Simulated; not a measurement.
Crystal: CSO.

```
CELL_PARAMETERS angstrom
3.29399 1.90179 2.02352
-3.29399 1.90179 2.02352
0.00000 -3.80357 2.02352
ATOMIC_POSITIONS crystal
S 0.54100 0.54100 0.54100
O 0.99149 0.99149 0.99149
C 0.79770 0.79770 0.79770
```

The cell comes from a database or a generator and needn't be the stable form of this composition.

Base run:

| Quantity | Value |
| --- | --- |
| Program | unnamed code |
| Functional | LDA |
| Potentials or basis | all-electron LAPW, scalar-relativistic |
| Cutoff | 791 eV (chosen from the basis error) |
| Basis error allowed | 0.002 eV/atom |
| k mesh | 7 × 7 × 7 |
| Occupations | fermi-dirac, width 0.05 eV |
| Spin | no spin polarisation |

Its results: band gap on the k mesh 4.78 eV, indirect (least direct gap 4.92 eV); pressure -2.3 GPa; largest force 1.360 eV/Å.

Problem. The run is repeated on the same cell with these changes: functional from LDA to r2SCAN. What comes out?

Solution. Band gap on the k mesh 5.37 eV, indirect (least direct gap 5.50 eV); pressure -1.8 GPa; largest force 1.622 eV/Å.

r2SCAN gives the wider gap, since meta-GGAs in the generalised Kohn-Sham scheme recover part of the derivative discontinuity.

Caveats: forces of over 1 eV/Å show positions far from the minimum, so gaps and moduli don't describe the material at rest.

A k mesh can miss the band edges.

Wall-clock times with 3 atoms in the input: LDA band structure, 77 s; r2SCAN band structure, 2 min. They ran on 2 threads of Intel Xeon Platinum 8375C (Ice Lake). Launch command: `dft run input.yaml --threads 2 --pin off --max-ram 6144MiB --backend cpu --events-out ev --progress --plain --runs-dir out`. Each time covers all that its run computed. The hosts were shared, so the times are rough. The program was a development build.
